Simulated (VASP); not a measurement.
The system is LiPb.

```
CELL_PARAMETERS angstrom
2.49350 1.43962 2.06267
-2.49350 1.43962 2.06267
0.00000 -2.87925 2.06267
ATOMIC_POSITIONS crystal
Pb 0.00000 0.00000 0.00000
Li 0.50000 0.50000 0.50000
```

```yaml
Program: VASP 6.6.1
Task: single point
Functional: PBE
Potentials_or_basis: VASP PAW PBE potentials, release 64 (Pb_d, Li_sv)
Cutoff: 520 eV
k_mesh: 8 × 8 × 8
Occupations: fermi-dirac, width 0.05 eV
Spin: no spin polarisation
```

On this cell: largest force under 0.003 eV/Å; band gap on the k mesh none (metal or under the smearing width).

The same run follows on a disturbed copy (atoms moved at random, drawn with an rms of 0.05 Å):

```
Pb Li
1.0
     2.49350    1.43962    2.06267
    -2.49350    1.43962    2.06267
     0.00000   -2.87925    2.06267
Pb Li
1 1
Direct
  0.99630 0.99446 0.99675
  0.49442 0.50779 0.50616
```

**Question.** What changes?

**Answer.** The energy (extrapolated to zero smearing) moves by +1.3 meV/atom; largest force 0.088 eV/Å; band gap on the k mesh none (metal or under the smearing width).

Forces in eV/Å, atoms in the order of the input:
```
Pb  -0.061 -0.017  0.062
Li   0.061  0.017 -0.062
```

Of two timed runs behind this (PBE single point; inputs of 2 atoms), the shorter took 52 s of wall time and the longer 3.5 min, on one MPI rank of Intel Xeon Platinum 8375C (Ice Lake). Launch command: `mpirun -np 1 vasp_std > vasp.out`. The hosts were shared, so the times are rough.
